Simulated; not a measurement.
# SnSe2 (P-3m1): notebook

Aim: see how the results for SnSe2 move with the level of theory and the settings. Levels: revPBE, r2SCAN+D3(BJ), PBE. Tasks: relaxation of cell and atoms, single point.

Program: an electronic-structure code. These are calculated values, not measurements. Logs are shortened: lines on timing, memory, paths and dates and some standing lists are left out, and cuts for length are marked.

### 1 The structure

It takes space group P-3m1 (No. 164, trigonal). The conventional cell has a = 3.811 Å, b = 3.811 Å, c = 6.136 Å, α = 90.00°, β = 90.00°, γ = 120.00°. Sn (site symmetry -3m) has 6 Se at 2.68 Å as nearest neighbours. Around Se (site symmetry 3m) lie 3 Sn at 2.68 Å.

### 2 Relaxation of cell and atoms, revPBE

input.yaml

```yaml
crystal:
  lattice:
    - [3.811, 0.0, 0.0]
    - [-1.9055, 3.3004228138, 0.0]
    - [0.0, 0.0, 6.136]
  atoms:
    - { symbol: Sn, position: [0.0, 0.0, 0.0] }
    - { symbol: Se, position: [0.6666666667, 0.3333333333, 0.751] }
    - { symbol: Se, position: [0.3333333333, 0.6666666667, 0.249] }
hamiltonian:
  xc: revpbe
  pseudopotentials: { kind: paw }
kpoints:
  mp_grid: { grid: [8, 8, 5] }
scf:
  occupations: { method: fermi_dirac, width: 0.05 }
output:
  forces: true
  stress: true
relax:
  f_tol: 0.01
  max_steps: 40
  cell: { stress_tol: 0.05 }
```

Potentials or basis: built-in PAW.

On the command line:

```console
dft run input.yaml --threads 2 --pin off --max-ram 5120MiB --backend cpu --events-out ev --progress --plain --runs-dir out
```

The log of the run:

```text
Warning: RAYON_NUM_THREADS=2 ignored (pool sized by the plan → 2); use --threads N
Engine: dft, x86_64-unknown-linux-gnu
Pseudopotentials: kind: paw
Pseudopotential: Sn, paw, valence charge 14, recommended cutoff 420 eV (normal), Sn.paw
Pseudopotential: Se, paw, valence charge 16, recommended cutoff 420 eV (normal), Se.paw
Functional definition: revPBE
  parameter kappa = 1.245
  parameter beta = 0.06672455060314922
  exchange = pbe_x(kappa = kappa, mu = beta*pi^2/3)
  correlation = pbe_c(beta = beta)
Crystal: 3 atoms, lattice volume = 77.178 Å³
Basis set: ecut = 420 eV, 1485 PW (Γ), exchange–correlation on 54×54×90 points (8 copies of the dense FFT grid, shifted against one another)
Bands: 28, of which v1, the nominal top of the filled ones, is band 23 counted from 1 (22 counted from 0)
Symmetry: 12 space group operations
Space group: P-3m1 (ITA 164), of the structure as read, at distance tolerance 4.3e-5 Å
k-points: 40 of 320
Non-local potential: Sn, projectors of the file, l = 0: 2, l = 1: 2, l = 2: 2, l = 3: 2
Non-local potential: Se, projectors of the file, l = 0: 2, l = 1: 2, l = 2: 3, l = 3: 1
PAW form: soft (Blöchl's): semilocal exchange-correlation on the pseudo side does not see the compensation charge
PAW frozen core: Sn, regenerated for the run's functional, and the local potential with it (the file was generated under x = pbe(κ = 0.804, μ = 0.2195149727645171), c = pbe(β = 0.06672455060314922))
PAW frozen core: Se, regenerated for the run's functional, and the local potential with it (the file was generated under x = pbe(κ = 0.804, μ = 0.2195149727645171), c = pbe(β = 0.06672455060314922))
PAW one-centre angular grid: Sn, 590 points (default); XC on 64 Gauss nodes
PAW one-centre angular grid: Se, 590 points (default); XC on 64 Gauss nodes
Initial density: superposition of atomic densities (neutral atoms: chi_scale 0, normalization atom), corrected by the library's trained network
Initial wavefunctions: pseudopotential atomic-orbital guess
Functional: x = revpbe(κ = 1.245, μ = 0.2195149727645171), c = pbe(β = 0.06672455060314922)
SCF iter   1: F=—  HF=-16977.929911 eV  |F-HF|=—  |Δ(HF+E_count)|=         —  Δρ=2.87e-3  dr2=5.99e-3  ethr=1.77e-3  ⟨swp⟩=6.5  Hψ=4978  notcnv=0
preconditioner: auto → Resta (q_TF=auto, 2.503 Å⁻¹)  ε∞=2.7  [insulator: Δε(μ)=0.884 eV  Ē_g=16.297 eV  σ=0.050 eV  W_gap=1.00  n_scr=22 (ndim 8)  ℏωp=21.6 eV  f_vac=0.080  D(μ)=0.00/eV (n_scr^D=0)  ε∞_Penn≈2.7]
SCF iter   2: F=—  HF=-16977.928621 eV  |F-HF|=—  |Δ(HF+E_count)|=   1.29e-3  Δρ=1.38e-3  dr2=9.16e-4  ethr=1.30e-5  ⟨swp⟩=2.9  Hψ=2443  notcnv=0  defer=10
SCF iter   3: F=—  HF=-16977.928894 eV  |F-HF|=—  |Δ(HF+E_count)|=   2.73e-4  Δρ=5.62e-4  dr2=1.74e-4  ethr=1.99e-6  ⟨swp⟩=2.9  Hψ=2075  notcnv=0  defer=10
SCF iter   4: F=—  HF=-16977.928997 eV  |F-HF|=—  |Δ(HF+E_count)|=   1.04e-4  Δρ=1.14e-4  dr2=1.11e-5  ethr=3.78e-7  ⟨swp⟩=2.0  Hψ=1422  notcnv=0  defer=10
SCF iter   5: F=—  HF=-16977.929009 eV  |F-HF|=—  |Δ(HF+E_count)|=   1.14e-5  Δρ=4.05e-5  dr2=1.90e-6  ethr=2.41e-8  ⟨swp⟩=2.0  Hψ=1447  notcnv=0  defer=10
SCF iter   6: F=—  HF=-16977.929014 eV  |F-HF|=—  |Δ(HF+E_count)|=   4.77e-6  Δρ=9.34e-6  dr2=1.12e-7  ethr=4.13e-9  ⟨swp⟩=2.8  Hψ=1997  notcnv=0  defer=10
SCF iter   7: F=-16977.929014 eV  HF=-16977.929014 eV  |F-HF|=3.19e-8  |Δ(HF+E_count)|=   4.32e-7  Δρ=3.67e-6  dr2=1.26e-8  ethr=2.17e-10  ⟨swp⟩=5.0  Hψ=4193  notcnv=0
SCF 1 converged in 7 iterations: F = -16977.929014 eV  dr2 = 1.26e-8
relax step   1: F+E_penalty+E_count = -16977.92901410 eV  Δ(F+E_penalty+E_count) = +0.000e0 eV  max|allowed force component| = 8.173e-1 eV/Å  Δτ_max = 0.0000 Å  P = +6.876 GPa  Ω = 77.178 Å³  (7 SCF iters, dr2 threshold 1.00e-7 eV, accepted)
[... 27 lines left out ...]
relax step  17: F+E_penalty+E_count = -16978.17862553 eV  Δ(F+E_penalty+E_count) = -5.815e-4 eV  max|allowed force component| = 3.555e-3 eV/Å  Δτ_max = 0.0213 Å  P = +0.025 GPa  Ω = 110.383 Å³  energy of the carried Pulay correction = -2.860e-4 eV  (7 SCF iters, dr2 threshold 1.41e-8 eV, accepted)
[... 6 lines left out ...]
relax step  21: F+E_penalty+E_count = -16978.17872243 eV  Δ(F+E_penalty+E_count) = +8.483e-5 eV  max|allowed force component| = 1.753e-3 eV/Å  Δτ_max = 0.0051 Å  P = +0.004 GPa  Ω = 117.523 Å³  energy of the carried Pulay correction = -1.422e-3 eV  (8 SCF iters, accepted)
[... 12 lines left out ...]
relax step  22: F+E_penalty+E_count = -16978.18027864 eV  Δ(F+E_penalty+E_count) = -1.556e-3 eV  max|allowed force component| = 7.962e-4 eV/Å  Δτ_max = 0.0000 Å  P = +0.000 GPa  Ω = 117.523 Å³  stress off target by 1.37e-2 GPa  SCF on the basis re-selected at this cell (its energy is not comparable with the rows above)  (9 SCF iters)
basis re-selected at this cell: Δ(F+E_penalty+E_count) = -1.556e-3 eV, ΔP = -0.004 GPa vs the last step (what re-selecting the basis moved, of the pressure what is left beyond the Pulay correction that the steps carried, after the strain that the cell walked since its last selection, with what the two solves' SCF thresholds leave and, on support functions, any second-order correction that the steps lacked; it is no measure of the basis error at this ecutwfc). This SCF's stress stands 1.37e-2 GPa from its target on what of the cell is left free (relax.cell.stress_tol is 5.00e-2 GPa) and its largest allowed force component is 7.96e-4 eV/Å (relax.f_tol is 1.00e-2 eV/Å): within both
SCF converged after 9 iterations
Free energy (F): -16978.180279 eV
Harris-Foulkes:  -16978.180279 eV  (|F-HF|=9.46e-11)
Internal energy: -16978.180247 eV  (E = F + TS)
E sigma→0 (E₀):  -16978.180263 eV
Entropy (-TS):   -0.000032 eV (-0.011 meV/atom)
Fermi energy:    3.653275 eV
--- Per-component energies (eV) ---
  E_band       = -1070.820423
  E_kinetic    = 421.795091
  E_local      = -9989.916639  (includes V_loc(G=0)·N_el)
  E_nonlocal   = -1225.277786
  E_hartree    = 4966.833238
  E_xc         = -589.163584
  E_vxc        = -288.746048  (∫ρ·V_xc dr)
  E_paw        = -7977.431967  (= ΣΔE_a)
  E_vpaw       = 77.659911  (= ΣTr[D̂ρ^β])
  E_aug_tail   = -0.001185  (compensation charges beyond the density's cutoff)
  E_ewald      = -2584.641574
  E_core_change = -0.375841  (= ΣΔE_core)
  E_smearing   = -0.000032  (= −TS)
  E_closure    = 0.000000  (closes the sum)
  Σ components = -16978.180279   (vs F -16978.180279, Δ=0.00e0)
--- Forces (eV/Å), atoms counted from 1 ---
  atom   1  Sn     0.00000000     0.00000000     0.00000000
  atom   2  Se    -0.00000000     0.00000000    -0.00079617
  atom   3  Se     0.00000000    -0.00000000     0.00079617
  max |Σ_I F_I| component: 6.94e-18 eV/Å
--- Stress (GPa, compression-positive) ---
       -0.006727       0.000000       0.000000
        0.000000      -0.006727       0.000000
        0.000000       0.000000       0.013682
  P = ⅓ Tr σ = 0.0001 GPa (0.001 kbar)
--- Relaxed structure (19 steps of the walk, 18 accepted, 3 SCFs on fresh bases) ---
  F+E_penalty+E_count = -16978.18027864 eV   max|allowed force component| = 7.962e-4 eV/Å   (the final SCF, on the basis selected at the relaxed cell)
  cell:  # Å, volume = 117.5233 Å³
    - [3.902394582992943, -1.407680968467289e-32, 2.326749072675056e-16]
    - [-1.9511972914964715, 3.3795728444626696, -1.163374536337528e-16]
    - [3.7462430621838884e-16, 5.750139202736446e-32, 8.911090945392628]
  atoms:
    - { symbol: Sn, position: [1.9807263952635266e-34, 1.8426224238841538e-34, -2.0732244932360796e-18] }
    - { symbol: Se, position: [0.6666666666666665, 0.33333333333333337, 0.8209180723543525] }
    - { symbol: Se, position: [0.33333333333333337, 0.6666666666666667, 0.17908192764564745] }
```

Wall time 31 s (2 threads of INTEL XEON PLATINUM 8581C at 2.30GHz (Emerald Rapids), shared host); peak memory 0.53 GiB.

What came out:

```
Free energy                            : -16978.1803 eV
Relaxed volume                         : 39.17 Å³/atom
Relaxed cell                           : a = 3.902 Å, b = 3.902 Å, c = 8.911 Å, α = 90.00°, β = 90.00°, γ = 120.00°
Space group after relaxing (to 0.05 Å) : P-3m1 (No. 164)
Energy gained by relaxing              : 83.8 meV/atom
Ionic steps                            : 21
Pressure after relaxing                : 0.0 GPa
Band gap on the k mesh                 : 0.84 eV
```

Step by step:
| step | energy change (eV) | largest force (eV/Å) | volume (Å³) |
| --- | --- | --- | --- |
| 1 | 0.0000 | 0.8173 | 77.18 |
| 2 | -0.0279 | 1.0230 | 86.38 |
| 3 | -0.1563 | 0.0928 | 91.83 |
| 4 | -0.1946 | 0.0558 | 90.09 |
| 5 | -0.2100 | 0.0459 | 91.12 |
| 6 | -0.2164 | 0.0297 | 93.47 |
| 7 | -0.2186 | 0.0008 | 95.81 |
| 8 | -0.2305 | 0.0032 | 95.81 |
| 9 | -0.2358 | 0.0132 | 98.08 |
| 10 | -0.2421 | 0.0264 | 102.12 |
| 11 | -0.2445 | 0.0725 | 105.90 |
| 12 | -0.2454 | 0.0007 | 107.14 |
| 13 | -0.2454 | 0.0089 | 108.61 |
| 14 | -0.2454 | 0.0002 | 108.45 |
| 15 | -0.2490 | 0.0020 | 108.45 |
| 16 | -0.2496 | 0.0036 | 110.38 |
| 17 | -0.2499 | 0.0257 | 114.28 |
| 18 | -0.2500 | 0.0015 | 114.60 |
| 19 | -0.2498 | 0.0058 | 116.94 |
| 20 | -0.2497 | 0.0018 | 117.52 |
| 21 | -0.2513 | 0.0008 | 117.52 |

Final structure:
```
Sn Se
1.0
     3.90239    0.00000    0.00000
    -1.95120    3.37957    0.00000
     0.00000    0.00000    8.91109
Sn Se
1 2
Direct
  0.00000 0.00000 0.00000
  0.66667 0.33333 0.82092
  0.33333 0.66667 0.17908
```

Caveat: the volume moved by over 15 %; odd divisions of the mesh miss points on the zone boundary, where band edges often lie, so the gap on the mesh can be too wide; the plane-wave basis is chosen anew once the cell has moved, so the energies of steps on either side of that aren't comparable; spin-orbit coupling is left out, which moves the levels of the heavy elements; this functional lacks dispersion, which binds the layers, so the pressure and a relaxed spacing across them are unreliable, and here the layers came unbound; the volume moved by +52 % from the deposited cell, more than functionals usually miss; the PAW data sets come from PBE, with cores solved anew for the run's functional, which leaves a small shift of forces and pressure. revPBE gives volumes clearly too large for solids.

### 3 Relaxation of cell and atoms, r2SCAN+D3(BJ)

Edit input.yaml of step 2 so:

```diff
@@ -10,4 +10,5 @@
 hamiltonian:
-  xc: revpbe
+  xc: r2scan
   pseudopotentials: { kind: paw }
+  dispersion: d3bj
 kpoints:
```

Potentials or basis: built-in PAW.

On the command line:

```console
dft run input.yaml --threads 2 --pin off --max-ram 5120MiB --backend cpu --events-out ev --progress --plain --runs-dir out
```

Wall time 15 s (2 threads of INTEL XEON PLATINUM 8581C at 2.30GHz (Emerald Rapids), shared host); peak memory 0.67 GiB.

Results (log left out):

```yaml
Free_energy: -16996.6566 eV
Relaxed_volume: 26.29 Å³/atom
Relaxed_cell: a = 3.825 Å, b = 3.825 Å, c = 6.223 Å, α = 90.00°, β = 90.00°, γ = 120.00°
Space_group_after_relaxing_to_0.05_Å: P-3m1 (No. 164)
Energy_gained_by_relaxing: 9.2 meV/atom
Ionic_steps: 5
Pressure_after_relaxing: 0.0 GPa
Band_gap_on_the_k_mesh: 1.01 eV
```

Forces on the atoms (eV/Å):
```
Sn   0.000  0.000  0.000
Se   0.000  0.000 -0.003
Se   0.000  0.000  0.003
```

The path:
```
step  energy change (eV)  largest force (eV/Å)  volume (Å³)
   1              0.0000                0.5233        77.18
   2             -0.0269                0.0540        78.81
   3             -0.0274                0.0030        78.80
   4             -0.0274                0.0026        78.86
   5             -0.0275                0.0025        78.86
```

Final structure:
```
Sn Se
1.0
     3.82526    0.00000    0.00000
    -1.91263    3.31278    0.00000
     0.00000    0.00000    6.22299
Sn Se
1 2
Cartesian
  0.0000 0.0000 0.0000
  1.9126 1.1043 4.6500
  0.0000 2.2085 1.5730
```

Caveat: odd divisions of the mesh miss points on the zone boundary, where band edges often lie, so the gap on the mesh can be too wide; the plane-wave basis is chosen anew once the cell has moved, so the energies of steps on either side of that aren't comparable; spin-orbit coupling is left out, which moves the levels of the heavy elements; the PAW data sets come from PBE, with cores solved anew for the run's functional, which leaves a small shift of forces and pressure; the dispersion damping was fitted for another functional or another form of the correction. A k mesh can miss the band edges.

### 4 Single point, PBE

Edit input.yaml of step 3 so:

```diff
@@ -10,7 +10,6 @@
 hamiltonian:
-  xc: r2scan
+  xc: pbe
   pseudopotentials: { kind: paw }
-  dispersion: d3bj
 kpoints:
-  mp_grid: { grid: [8, 8, 5] }
+  mp_grid: { grid: [11, 11, 6] }
 scf:
@@ -20,5 +19,6 @@
   stress: true
-relax:
-  f_tol: 0.01
-  max_steps: 40
-  cell: { stress_tol: 0.05 }
+  eigenvalues: true
+  write_density: true
+  write_potential: true
+  elf: true
+  volumetric_format: npy
```

On the command line:

```console
dft run input.yaml --threads 2 --pin off --max-ram 5120MiB --backend cpu --events-out ev --progress --plain --runs-dir out
```

Wall time 3.1 s (2 threads of INTEL XEON PLATINUM 8581C at 2.30GHz (Emerald Rapids), shared host); peak memory 0.51 GiB.

It converged, with:

- Free energy: -16963.2744 eV
- Pressure: 5.5 GPa
- Largest force: 0.790 eV/Å
- Band gap on the k mesh: 0.69 eV, indirect (least direct gap 1.10 eV)

Forces in eV/Å, atoms in the order of the input:
```
Sn   0.000  0.000  0.000
Se   0.000  0.000 -0.790
Se   0.000  0.000  0.790
```

Stress tensor (GPa, compression positive):
```
5.03 0.00 0.00
0.00 5.03 0.00
0.00 0.00 6.55
```

Levels at points of the mesh, in eV from the valence-band top:
```
            k point  band 19  band 20  band 21  band 22  band 23  band 24  band 25  band 26  band 27  band 28
 (0.00, 0.00, 0.00)    -0.73    -0.73    -0.43    -0.43    -0.04     1.06     2.92     4.61     4.61     8.11
(0.00, 0.00, -0.50)    -2.08    -0.82    -0.82    -0.27    -0.27     2.42     2.89     4.34     4.34     8.14
```

Caveat: odd divisions of the mesh miss points on the zone boundary, where band edges often lie, so the gap on the mesh can be too wide; spin-orbit coupling is left out, which moves the levels of the heavy elements; this functional lacks dispersion, which binds the layers, so the pressure and a relaxed spacing across them are unreliable. A k mesh can miss the band edges.

### 5 Overview

```csv
task,level,cell,k mesh,cutoff (eV),gap on the mesh (eV),pressure (GPa),relaxed volume (Å³/atom)
relaxation of cell and atoms,revPBE,relaxed,8 × 8 × 5,420,0.84,0.0,39.17
relaxation of cell and atoms,r2SCAN+D3(BJ),relaxed,8 × 8 × 5,500,1.01,0.0,26.29
single point,PBE,as given,11 × 11 × 6,420,0.69,5.5,-
```

Alike in all rows: potentials or basis built-in PAW; no spin polarisation; smearing fermi-dirac 0.05 eV.

Caveats: odd divisions of the mesh miss points on the zone boundary, where band edges often lie, so the gap on the mesh can be too wide; spin-orbit coupling is left out, which moves the levels of the heavy elements; the plane-wave basis is chosen anew once the cell has moved, so the energies of steps on either side of that aren't comparable (some runs); the PAW data sets come from PBE, with cores solved anew for the run's functional, which leaves a small shift of forces and pressure (some runs); the volume moved by over 15 % (some runs); this functional lacks dispersion, which binds the layers, so the pressure and a relaxed spacing across them are unreliable, and here the layers came unbound (some runs); the volume moved by +52 % from the deposited cell, more than functionals usually miss (some runs).

Total energies depend on the potentials used, so only differences within one code and one set of settings carry meaning.
